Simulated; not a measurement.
Single points with PBE, PAW, spin-restricted, at the geometries given.

Task: Which of them gave these results: no gap, pressure -1.1 GPa, largest force 0.74 eV/Å, largest positive Bader charge +0.62 e?
A.
In2GaAs2 (420 eV, 10×10×10 mesh on the cell that ran, as a rule the primitive one, fermi-dirac 0.1 eV)
```
Ga In As
1.0
     2.02407    3.50580    0.00000
    -2.02407    3.50580    0.00000
     0.00000   -2.33720    8.45533
Ga In As
1 2 2
Cartesian
  0.0000 2.3372 4.2277
  0.0000 4.6744 1.0837
  0.0000 0.0000 7.3716
  0.0000 0.0000 2.3786
  0.0000 4.6744 6.0768
```
B.
ZrC (420 eV, 12×12×12 mesh on the cell that ran, as a rule the primitive one, fermi-dirac 0.0517 eV)
```
C Zr
1.0
     0.00000    2.40040    2.40040
     2.40040    0.00000    2.40040
     2.40040    2.40040    0.00000
C Zr
1 1
Direct
  0.00000 0.00000 0.00000
  0.50000 0.50000 0.50000
```
C.
HgSCl (420 eV, 6×8×4 mesh on the cell that ran, as a rule the primitive one, fermi-dirac 0.0499 eV)
```
Hg Cl S
1.0
     6.17105    0.00000    0.00000
     0.00000    4.22959    0.00000
    -0.20048    0.00000    8.63515
Hg Cl S
2 2 2
Direct
  0.04900 0.25000 0.20200
  0.95100 0.75000 0.79800
  0.73700 0.25000 0.02700
  0.26300 0.75000 0.97300
  0.35100 0.25000 0.36400
  0.64900 0.75000 0.63600
```

Result: C. The others gave In2GaAs2: no gap, 1.6 GPa; ZrC: no gap, -11.4 GPa.

Origins: In2GaAs2, a known structure type with other elements, at an estimated volume; HgSCl, a known structure type with other elements, at an estimated volume; ZrC, a database entry at a rescaled volume. Caveats for one or more cells: many states at the Fermi level without spin polarisation, so a magnetic state may lie lower; atoms or cell far from equilibrium.

Run times: 3 timed runs behind this (inputs of 2 to 6 atoms) took 9.6 to 82 s of wall time each, on one thread (processor not recorded). The program was a development build.
